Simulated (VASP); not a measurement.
# Spontaneous polarisation by Berry phases in VASP: time against k mesh

VASP 6.6.1. In each row only this setting changes. Both runs of a row used the same kind of processor and as many cores (4) on a shared host; rows can differ in both.

| Material | Functional | Atoms | k mesh, loosest | Irreducible k points | Time (s) | k mesh, tightest | Irreducible k points | Time (s) | Ratio |
|---|---|---|---|---|---|---|---|---|---|
| BaTiO₃ (R3m) | LDA | 5 | 2 × 2 × 2 | 4 | 5.1 | 8 × 8 × 8 | 65 | 75 | 14.7 |
| GaN (P6_3mc) | LDA | 4 | 4 × 4 × 2 | 8 | 9.0 | 12 × 12 × 6 | 76 | 96 | 10.6 |
| AlN (P6_3mc) | PBEsol | 4 | 4 × 4 × 2 | 8 | 12 | 12 × 12 × 6 | 76 | ? | ? |
| SiC (P6_3mc) | PBE | 4 | 4 × 4 × 2 | 8 | 12 | 12 × 12 × 6 | 76 | 115 | 9.7 |
| BaTiO₃ (P4mm) | PBE | 5 | 2 × 2 × 2 | 6 | 23 | 8 × 8 × 8 | 75 | 267 | 11.4 |
| MgO (Cm) | PBEsol | 12 | 4 × 4 × 1 | 7 | 35 | 12 × 12 × 2 | 86 | 311 | 8.9 |

About how long would the open run take?

It took 105 s, 8.7 times the time of the loosest run.

The tightest run takes 8.7 to 14.7 times as long as the loosest, 10.2 times in the median. These times include fixed costs, such as the start and steps that the setting doesn't touch.
